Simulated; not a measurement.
Set up this calculation, as the native input.

```yaml
Task: single point
Functional: PBEsol
Potentials_or_basis: JTH PAW
Cutoff: "690 eV (not typed: the program's choice for these potentials)"
k_mesh: 6 × 6 × 7
Occupations: fermi-dirac, width 0.05 eV
Spin: no spin polarisation
```

The system is SrSi.

```
CELL_PARAMETERS angstrom
2.41500 -5.66500 0.00000
2.41500 5.66500 0.00000
0.00000 0.00000 4.04000
ATOMIC_POSITIONS crystal
Sr 0.36000 0.64000 0.25000
Sr 0.64000 0.36000 0.75000
Si 0.06600 0.93400 0.25000
Si 0.93400 0.06600 0.75000
```

One way to write it, as run:

input.yaml

```yaml
crystal:
  lattice:
    - [2.415, -5.665, 0.0]
    - [2.415, 5.665, 0.0]
    - [0.0, 0.0, 4.04]
  atoms:
    - { symbol: Sr, position: [0.36, 0.64, 0.25] }
    - { symbol: Sr, position: [0.64, 0.36, 0.75] }
    - { symbol: Si, position: [0.066, 0.934, 0.25] }
    - { symbol: Si, position: [0.934, 0.066, 0.75] }
hamiltonian:
  xc: pbesol
  pseudopotentials: { kind: paw, source: jth, xc_functional: pbe }
kpoints:
  mp_grid: { grid: [6, 6, 7] }
scf:
  occupations: { method: fermi_dirac, width: 0.05 }
output:
  forces: true
  stress: true
  eigenvalues: true
  write_density: true
  write_potential: true
  elf: true
  volumetric_format: npy
```

Potentials or basis: JTH PAW.

Command:

```console
$ dft run input.yaml --threads 2 --pin off --max-ram 5632MiB --backend cpu --events-out ev --progress --plain --runs-dir out
```

It gave:

```json
{
  "Pressure": "-1.7 GPa",
  "Largest force": "0.297 eV/Å",
  "Band gap on the k mesh": "none (metal or under the smearing width)"
}
```

Run time: 6.8 s on 2 threads of Arm Neoverse V2, with other jobs on the host, peak memory 0.61 GiB.
